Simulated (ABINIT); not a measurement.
# SiO2 (P6_422) in ABINIT: single point with PBE

Aim: the single point of SiO2 with PBE.

Program: ABINIT 10.8.3 (patched build). These are calculated values, not measurements. Logs are shortened: lines on timing, memory, paths and dates and some standing lists are left out, and cuts for length are marked. The log counts tension as positive stress, the text compression.

**1. The undisturbed crystal**

Symmetry: P6_422, No. 181, hexagonal system. Conventional cell: a = 5.061 Å, b = 5.061 Å, c = 5.541 Å, α = 90.00°, β = 90.00°, γ = 120.00°. Around Si (site symmetry 222) lie 4 O at 1.61 Å. O (site symmetry 2) has 2 Si at 1.61 Å as nearest neighbours.

The cell comes from a database or a generator and needn't be the stable form of this composition.

**2. Single point, PBE (atoms moved at random, drawn with an rms of 0.05 Å)**

run.abi

```
# Pseudopotentials
pp_dirpath "./"
pseudos "Si.GGA_PBE-JTH.xml, O.GGA_PBE-JTH.xml"

# Structure
acell 3*1.0 Angstrom
rprim
     5.0605222284     0.0000000000     0.0000000000
    -2.5302611142     4.3825408062     0.0000000000
     0.0000000000     0.0000000000     5.5413533100
ntypat 2
znucl 14 8
natom 9
typat 1 1 1 2 2 2 2 2 2
xred
     0.5028780000    -0.0032540000    -0.0027860000
     0.5082360000     0.5028030000     0.6639440000
     0.0032410000     0.5017660000     0.3364180000
     0.2075460000     0.7795540000     0.1745310000
     0.2068240000     0.4150730000     0.5055590000
     0.4173000000     0.2110010000     0.8277000000
     0.8026010000     0.2179900000     0.1582390000
     0.7779570000     0.5910150000     0.4979760000
     0.5876150000     0.7965730000     0.8289420000
chkprim 0
chksymtnons 0
tolsym 1.0e-6

# Plane-wave basis
ecut 23.0
pawecutdg 45.0
pawxcdev 0
pawovlp 30

# k points
kptopt 1
ngkpt 6 6 5
nshiftk 1
shiftk 0.0 0.0 0.0

# Exchange and correlation
ixc 11

# Bands and occupations
nband 30
occopt 3
tsmear 0.00183747

# SCF cycle
nstep 100
tolvrs 1.0e-9

# Output
iomode 3
prtwf 0
prtden 0
prteig 0
prtebands 0
enunit 1
prtvol 2
```

Potentials or basis: JTH PAW PBE v2.0.

On the command line:

```bash
$ abinit run.abi > log 2>&1
```

run.abo:

```text
.Version 10.8.3 of ABINIT
 Symmetries : space group P1 (#  1); Bravais aP (primitive triclinic)
================================================================================
 Values of the parameters that define the memory need of the present run
     intxc =       0    ionmov =       0      iscf =      17    lmnmax =       8
     lnmax =       4     mgfft =      48  mpssoang =       2    mqgrid =    3163
     natom =       9  nloc_mem =       2    nspden =       1   nspinor =       1
    nsppol =       1      nsym =       1    n1xccc =       1    ntypat =       2
    occopt =       3   xclevel =       2
       mpw =        4385          nfft =       97200          nkpt =          92
 PAW method is used; the additional fine FFT grid is defined by:
   mgfftf=        64    nfftf =    230400
================================================================================
================================================================================

--------------------------------------------------------------------------------
------------- Echo of variables that govern the present computation ------------
--------------------------------------------------------------------------------
 -outvars: echo values of preprocessed input variables --------
            acell      1.8897261259E+00  1.8897261259E+00  1.8897261259E+00 Bohr
              amu      2.80855000E+01  1.59994000E+01
          chkprim           0
      chksymtnons           0
             ecut      2.30000000E+01 Hartree
           enunit           1
              ixc          11
         kptrlatt        6    0    0      0    6    0      0    0    5
          kptrlen      5.23582006E+01
            natom           9
            nband          30
            ngfft          45      45      48
          ngfftdg          60      60      64
             nkpt          92
            nstep         100
             nsym           1
           ntypat           2
           occopt           3
        pawecutdg      4.50000000E+01 Hartree
          pawovlp      3.0000000000E+01
         pawxcdev           0
           prtden           0
        prtebands           0
           prteig           0
           prtvol           2
            prtwf           0
            rprim      5.0605222284E+00  0.0000000000E+00  0.0000000000E+00
                      -2.5302611142E+00  4.3825408062E+00  0.0000000000E+00
                       0.0000000000E+00  0.0000000000E+00  5.5413533100E+00
          spgroup           1
           tolsym      1.00000000E-06
           tolvrs      1.00000000E-09
           tsmear      1.83747000E-03 Hartree
            typat      1  1  1  2  2  2  2  2  2
           useylm           1
           xangst      2.5530587668E+00 -1.4260787783E-02 -1.5438210322E-02
                       1.2997166963E+00  2.2035546650E+00  3.6791482821E+00
                      -1.2531978457E+00  2.1990099702E+00  1.8642109978E+00
                      -9.2218402620E-01  3.4164272156E+00  9.6713793455E-01
                      -3.6056220877E-03  1.8190743601E+00  2.8014810381E+00
                       1.5778683006E+00  9.2472049265E-01  4.5865781347E+00
                       3.5100085808E+00  9.5535007034E-01  8.7685820642E-01
                       2.4414464188E+00  2.5901473546E+00  2.7594609559E+00
                       9.5810108272E-01  3.4910136776E+00  4.5934604955E+00
            xcart      4.8245818527E+00 -2.6948983250E-02 -2.9173989382E-02
                       2.4561085972E+00  4.1641148203E+00  6.9525826297E+00
                      -2.3682007099E+00  4.1555265918E+00  3.5228482268E+00
                      -1.7426752472E+00  6.4561117667E+00  1.8276258223E+00
                      -6.8136382593E-03  3.4375523432E+00  5.2940319088E+00
                       2.9817389508E+00  1.7474684741E+00  8.6673765296E+00
                       6.6329549172E+00  1.8053499873E+00  1.6570218614E+00
                       4.6136650827E+00  4.8946691259E+00  5.2146254618E+00
                       1.8105486473E+00  6.5970597525E+00  8.6803823067E+00
             xred      5.0287800000E-01 -3.2540000000E-03 -2.7860000000E-03
                       5.0823600000E-01  5.0280300000E-01  6.6394400000E-01
                       3.2410000000E-03  5.0176600000E-01  3.3641800000E-01
                       2.0754600000E-01  7.7955400000E-01  1.7453100000E-01
                       2.0682400000E-01  4.1507300000E-01  5.0555900000E-01
                       4.1730000000E-01  2.1100100000E-01  8.2770000000E-01
                       8.0260100000E-01  2.1799000000E-01  1.5823900000E-01
                       7.7795700000E-01  5.9101500000E-01  4.9797600000E-01
                       5.8761500000E-01  7.9657300000E-01  8.2894200000E-01
            znucl       14.00000    8.00000

================================================================================

 chkinp: Checking input parameters for consistency.
[... 641 lines left out ...]
    4      0.02245809347845     0.05886254691763    -0.04137123731601
    5     -0.01219472854233    -0.00210268665343    -0.00026953497040
    6      0.01342298202571    -0.02549945895844     0.02363062423555
    7     -0.01016532013612    -0.01258080214301     0.00148108696519
    8      0.08529684212455     0.00832473759281    -0.05873524981298
    9      0.00439896180308    -0.00399890938945     0.00037254054794
 frms,max,avg= 3.0980267E-02 8.5296842E-02   2.331E-05 -3.647E-05 -5.885E-06 h/b

 cartesian forces (eV/Angstrom) at end:
    1     -1.06450335279101     0.75558819154149     0.72313666971766
    2     -3.05009623787310    -0.57326329514206     1.72324676486989
    3     -1.19302324862610    -1.36531153554381     1.40470623642028
    4      1.15484159902164     3.02683386147927    -2.12739455828573
    5     -0.62707815438446    -0.10812449504740    -0.01386004544432
    6      0.69023748792769    -1.31123490005994     1.21513555477196
    7     -0.52272177831245    -0.64693085714271     0.07616055391377
    8      4.38613997422044     0.42807521851042    -3.02028798117019
    9      0.22620371081734    -0.20563218859525     0.01915680520667
 frms,max,avg= 1.5930694E+00 4.3861400E+00   1.199E-03 -1.875E-03 -3.026E-04 e/A
 length scales=  1.889726125908  1.889726125908  1.889726125908 bohr
              =  1.000000000000  1.000000000000  1.000000000000 angstroms
 Fermi (or HOMO) energy (eV) =   1.78884   Average Vxc (eV)=  -8.70257
 Eigenvalues (   eV  ) for nkpt=  92  k points:
 kpt#   1, nband= 30, wtk=  0.00556, kpt=  0.0000  0.0000  0.0000 (reduced coord)
 -18.97093  -17.59962  -17.47287  -16.86303  -16.85090  -16.78427   -8.10732   -8.00305
  -5.23371   -4.97827   -4.88318   -4.76801   -2.40939   -2.39723   -2.35207   -2.05722
  -1.25447   -1.24433   -1.17381   -0.53088   -0.45505    0.03283    0.05181    0.31028
   6.13761    9.33581    9.39600    9.69762    9.81265   10.44014
 kpt#   2, nband= 30, wtk=  0.01111, kpt=  0.1667  0.0000  0.0000 (reduced coord)
 -18.89751  -17.67575  -17.47857  -16.92069  -16.84999  -16.75635   -8.09892   -7.85881
  -5.22727   -5.05713   -4.96318   -4.62565   -2.56060   -2.37607   -2.27950   -1.85059
  -1.45097   -1.29652   -1.22285   -0.63320   -0.50581    0.04564    0.12385    0.24547
   6.52178    9.29081    9.46084    9.82935    9.98201   10.71376
 kpt#   3, nband= 30, wtk=  0.01111, kpt=  0.3333  0.0000  0.0000 (reduced coord)
 -18.70013  -17.90661  -17.47176  -16.97927  -16.85941  -16.73418   -8.16086   -7.42055
  -5.33701   -5.20990   -5.04163   -4.34913   -2.66059   -2.39228   -2.08371   -1.87574
  -1.64617   -1.43930   -1.21650   -0.73172   -0.55213   -0.30247    0.14650    0.42150
   7.43761    9.17618    9.79545   10.12598   10.33755   10.56299
 kpt#   4, nband= 30, wtk=  0.00556, kpt=  0.5000  0.0000  0.0000 (reduced coord)
 -18.52865  -18.10088  -17.46541  -16.99914  -16.86446  -16.72809   -8.19317   -7.13318
[... 428 lines left out ...]
 kpt#  90, nband= 30, wtk=  0.01111, kpt=  0.5000 -0.1667  0.4000 (reduced coord)
 -18.50340  -18.05256  -17.59256  -16.93396  -16.83193  -16.78427   -8.04939   -7.05031
  -6.17088   -4.98834   -4.75011   -4.49738   -2.73504   -2.60289   -2.13030   -1.72798
  -1.61781   -1.30929   -0.83417   -0.75597   -0.46205   -0.27413   -0.09485    0.18982
   8.68034    9.50611    9.79328   10.16697   10.36410   10.69075
 kpt#  91, nband= 30, wtk=  0.01111, kpt= -0.3333 -0.1667  0.4000 (reduced coord)
 -18.50430  -18.06945  -17.54725  -16.95489  -16.84906  -16.77656   -8.06016   -6.97220
  -6.23365   -5.01601   -4.68880   -4.54037   -2.71107   -2.56041   -2.16229   -1.74627
  -1.62503   -1.28975   -0.95241   -0.70821   -0.41271   -0.26878   -0.07448    0.15372
   8.75519    9.31287    9.83659   10.10141   10.41584   10.55394
 kpt#  92, nband= 30, wtk=  0.01111, kpt= -0.1667 -0.1667  0.4000 (reduced coord)
 -18.58099  -18.22895  -17.24717  -16.96888  -16.84971  -16.75025   -8.58944   -6.57479
  -6.08775   -5.13683   -4.84586   -4.40963   -2.59224   -2.43413   -2.06365   -1.87335
  -1.71821   -1.27840   -1.12040   -0.94770   -0.44393   -0.07848    0.10811    0.31314
   8.12944    8.99986    9.65528    9.82706   10.07499   10.79274
 Total charge density [el/Bohr^3]
)     Maximum=    1.0860E+00  at reduced coord.    0.7833    0.6167    0.5000
)Next maximum=    1.0830E+00  at reduced coord.    0.6167    0.8167    0.8281
)     Minimum=   -1.9348E-02  at reduced coord.    0.5000    0.0000    0.0000
)Next minimum=   -1.9275E-02  at reduced coord.    0.0000    0.5000    0.3281
   Integrated=    4.8000E+01

--- !EnergyTerms
iteration_state     : {dtset: 1, }
comment             : Components of total free energy in Hartree
kinetic             :  5.18847399437564E+01
hartree             :  4.25693587039006E+01
xc                  : -2.52782577408773E+01
Ewald energy        : -6.46345976416440E+01
psp_core            :  2.41627125312346E+00
local_psp           : -1.28105847172095E+02
PAW spherical_terms :  1.18419679119099E+01
internal            : -1.09306364741926E+02
'-kT*entropy'       : -9.35029379787650E-14
total_energy        : -1.09306364741926E+02
total_energy_eV     : -2.97437771013662E+03
...

--- !EnergyTermsDC
iteration_state     : {dtset: 1, }
comment             : '"Double-counting" decomposition of free energy'
band_energy         : -1.13530539191768E+01
Ewald energy        : -6.46345976416440E+01
psp_core            :  2.41627125312346E+00
xc_dc               : -3.92021278803217E+01
PAW spherical_terms :  3.46714622373651E+00
internal            : -1.09306361964283E+02
'-kT*entropy'       : -9.35029379787650E-14
total_energy_dc     : -1.09306361964283E+02
total_energy_dc_eV  : -2.97437763455310E+03
...

--- !EnergyTermsWithPAWCore
iteration_state     : {dtset: 1, }
comment             : 'Components of total free energy, including PAW core contributions'
Total energy        : -1.32212647863063E+03
Total energy DC     : -1.32212647585299E+03
Total energy (eV)   : -3.59768942760568E+04
Total energy DC (eV): -3.59768942004733E+04
...

 Cartesian components of stress tensor (hartree/bohr^3)
  sigma(1 1)= -9.73153860E-05  sigma(3 2)=  7.52638521E-05
  sigma(2 2)= -1.61753921E-04  sigma(3 1)=  9.25641368E-05
  sigma(3 3)= -1.48539657E-04  sigma(2 1)= -5.38478314E-05

-Cartesian components of stress tensor (GPa)         [Pressure=  3.9974E+00 GPa]
- sigma(1 1)= -2.86311750E+00  sigma(3 2)=  2.21433898E+00
- sigma(2 2)= -4.75896465E+00  sigma(3 1)=  2.72333093E+00
- sigma(3 3)= -4.37018758E+00  sigma(2 1)= -1.58425790E+00

== END DATASET(S) ==============================================================
================================================================================

 -outvars: echo values of variables after computation  --------
            acell      1.8897261259E+00  1.8897261259E+00  1.8897261259E+00 Bohr
           etotal     -1.0930636196E+02
            fcart     -2.0701294295E-02  1.4693850872E-02  1.4062769249E-02
                      -5.9314928113E-02 -1.1148196152E-02  3.3511814057E-02
                      -2.3200608345E-02 -2.6551082086E-02  2.7317187045E-02
                       2.2458093478E-02  5.8862546918E-02 -4.1371237316E-02
                      -1.2194728542E-02 -2.1026866534E-03 -2.6953497040E-04
                       1.3422982026E-02 -2.5499458958E-02  2.3630624236E-02
                      -1.0165320136E-02 -1.2580802143E-02  1.4810869652E-03
                       8.5296842125E-02  8.3247375928E-03 -5.8735249813E-02
                       4.3989618031E-03 -3.9989093894E-03  3.7254054794E-04
            rprim      5.0605222284E+00  0.0000000000E+00  0.0000000000E+00
                      -2.5302611142E+00  4.3825408062E+00  0.0000000000E+00
                       0.0000000000E+00  0.0000000000E+00  5.5413533100E+00
           strten     -9.7315385956E-05 -1.6175392079E-04 -1.4853965670E-04
                       7.5263852126E-05  9.2564136799E-05 -5.3847831435E-05
           xangst      2.5530587668E+00 -1.4260787783E-02 -1.5438210322E-02
                       1.2997166963E+00  2.2035546650E+00  3.6791482821E+00
                      -1.2531978457E+00  2.1990099702E+00  1.8642109978E+00
                      -9.2218402620E-01  3.4164272156E+00  9.6713793455E-01
                      -3.6056220877E-03  1.8190743601E+00  2.8014810381E+00
                       1.5778683006E+00  9.2472049265E-01  4.5865781347E+00
                       3.5100085808E+00  9.5535007034E-01  8.7685820642E-01
                       2.4414464188E+00  2.5901473546E+00  2.7594609559E+00
                       9.5810108272E-01  3.4910136776E+00  4.5934604955E+00
             xred      5.0287800000E-01 -3.2540000000E-03 -2.7860000000E-03
                       5.0823600000E-01  5.0280300000E-01  6.6394400000E-01
                       3.2410000000E-03  5.0176600000E-01  3.3641800000E-01
                       2.0754600000E-01  7.7955400000E-01  1.7453100000E-01
                       2.0682400000E-01  4.1507300000E-01  5.0555900000E-01
                       4.1730000000E-01  2.1100100000E-01  8.2770000000E-01
                       8.0260100000E-01  2.1799000000E-01  1.5823900000E-01
                       7.7795700000E-01  5.9101500000E-01  4.9797600000E-01
                       5.8761500000E-01  7.9657300000E-01  8.2894200000E-01
 Calculation completed.
```

Wall time 12 min (1 thread of Arm Neoverse V1, shared host); peak memory 0.39 GiB.

What came out:

| Property | Result |
| --- | --- |
| Free energy | -2974.3776 eV |
| Pressure | 4.0 GPa |
| Largest force | 5.343 eV/Å |
| Band gap on the k mesh | 5.62 eV, indirect (least direct gap 5.83 eV) |

Forces in eV/Å, atoms in the order of the input:
```
Si  -1.065  0.756  0.723
Si  -3.050 -0.573  1.723
Si  -1.193 -1.365  1.405
O    1.155  3.027 -2.127
O   -0.627 -0.108 -0.014
O    0.690 -1.311  1.215
O   -0.523 -0.647  0.076
O    4.386  0.428 -3.020
O    0.226 -0.206  0.019
```

Stress tensor (GPa, compression positive):
```
 2.86  1.58 -2.72
 1.58  4.76 -2.21
-2.72 -2.21  4.37
```

Levels at points of the mesh, in eV from the valence-band top:
```csv
k point,band 21,band 22,band 23,band 24,band 25,band 26,band 27,band 28
"(0.00, 0.00, 0.00)",-0.97,-0.48,-0.46,-0.20,5.62,8.82,8.88,9.18
"(0.50, 0.00, 0.00)",-1.18,-0.93,-0.38,-0.02,7.65,8.43,9.59,9.65
"(0.00, 0.50, 0.00)",-1.09,-0.95,-0.39,-0.04,7.60,8.37,9.32,9.76
"(0.50, 0.50, 0.00)",-1.12,-1.01,-0.36,0.00,7.70,8.62,9.32,9.40
```

Caveat: an odd mesh through Γ misses points on the zone boundary, where band edges often lie; the atomic spheres overlap.
